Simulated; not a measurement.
**LaRh3: reading a single point**

```xyz
12
Lattice="2.6422 4.5764 0.0000 -2.6422 4.5764 0.0000 -2.6422 1.5255 8.7510" Properties=species:S:1:pos:R:3 pbc="T T T"
Rh   -1.3195    6.8637    2.1764
Rh    0.0000    4.5782    2.1764
Rh   -1.3227    2.2873    2.1764
Rh   -1.3227    3.8146    6.5747
Rh   -1.3195    8.3910    6.5747
Rh   -2.6422    6.1000    6.5747
La   -2.6422    4.5764    3.7122
La    0.0000    6.1019    5.0389
Rh    0.0000    3.0509    4.3755
Rh    0.0000    3.0509    0.0070
Rh   -2.6422    7.6273    8.7440
La    0.0000    0.0000    0.0000
```

Level: PBE, no spin polarisation; 420 eV; 7×7×7 Γ-centred mesh; fermi-dirac occupations (width 0.1 eV); the program, fixed geometry.

**Question.** Which atom feels the largest force, and which way?

**Answer.** The largest is on La7 (and as large on other atoms): 0.37 eV/Å, components (0.00, 0.00, -0.37). It makes 60° with the line to a nearest neighbour, Rh3 at 3.06 Å.

**Question.** Is there a gap?

**Answer.** It is a metal, with about 12 states/eV a cell as the mean within 0.25 eV of the Fermi level, mostly Rh d (82 %).

**Question.** Is it stable against the elements?

**Answer.** -0.48 eV an atom against the elements' usual phases (free molecules for gases, crystals otherwise, with no correction for O₂ or N₂), so it is bound against them; other compounds may still compete. Relaxing would lower it.

**Question.** Describe some of the short contacts.

**Answer.** Rh–Rh at 2.64 Å: least valence density 0.40 e/Å³ and ELF 0.27 there. Rh–La at 3.05 Å: least valence density 0.22 e/Å³ and ELF 0.16 there. La–La at 3.33 Å: least valence density 0.12 e/Å³ and ELF 0.04 there. Both are smooth PAW fields, read partly inside the augmentation spheres.

Origin: a database entry at a rescaled volume. Caveats: f levels without a U or exact exchange are poorly placed.

The run behind this (12 atoms in its input) took 2.4 min on one thread (processor not recorded). The program was a development build.
